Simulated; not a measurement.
La₂MgGeO₆: reading a single point

```yaml
crystal:
  lattice:
    - [2.75058, 1.58805, 4.43403]
    - [-2.75058, 1.58805, 4.43403]
    - [0.00000, -3.17610, 4.43403]
  atoms:
    - { symbol: La, position: [0.75200, 0.75200, 0.75200] }
    - { symbol: Ge, position: [0.50300, 0.50300, 0.50300] }
    - { symbol: Mg, position: [0.00000, 0.00000, 0.00000] }
    - { symbol: O, position: [0.69000, 0.25500, 0.78900] }
    - { symbol: O, position: [0.78900, 0.69000, 0.25500] }
    - { symbol: O, position: [0.25500, 0.78900, 0.69000] }
    - { symbol: O, position: [0.20800, 0.32400, 0.73500] }
    - { symbol: O, position: [0.73500, 0.20800, 0.32400] }
    - { symbol: O, position: [0.32400, 0.73500, 0.20800] }
    - { symbol: La, position: [0.24800, 0.24800, 0.24800] }
```

Level: PBE, no spin polarisation; 420 eV; 6×6×6 Γ-centred mesh; fermi-dirac occupations (width 0.1 eV); the program, fixed geometry.

What do density and ELF say about some of the short contacts?

Ge–O at 1.85 Å: least valence density 0.84 e/Å³ and ELF 0.40 there. Mg–O at 2.04 Å: least valence density 0.29 e/Å³ and ELF 0.06 there, a closed-shell (ionic or weak) contact. La–O at 2.43 Å: least valence density 0.41 e/Å³ and ELF 0.22 there. These are pseudo-fields; inside the PAW spheres they differ from the all-electron ones.

Which atom feels the largest force, and which way?

The largest is on O7 (and as large on other atoms): 1.55 eV/Å, components (-0.05, -1.23, -0.95). It makes 172° with the line to a nearest neighbour, Ge2 at 1.86 Å, pointing away from it.

What is the formation energy?

-2.78 eV an atom against the elements' usual phases (free molecules for gases, crystals otherwise, with no correction for O₂ or N₂), so it is bound against them; other compounds may still compete. Relaxing would lower it.

Is there a gap, and of what kind?

The gap is 4.19 eV, indirect (the least direct gap found is 4.35 eV). A semilocal functional usually gives too small a gap.

Origin: a database entry at a rescaled volume. Caveats: atoms or cell far from equilibrium; f levels without a U or exact exchange are poorly placed.

Run time: the run behind this (10 atoms in its input) took 19 s (wall time) on one thread (processor not recorded). Launch command: `dft run input.yaml --threads 1 --pin off --max-ram 2560MiB --backend cpu --events-out ev --progress --plain --runs-dir out`. The program was a development build.
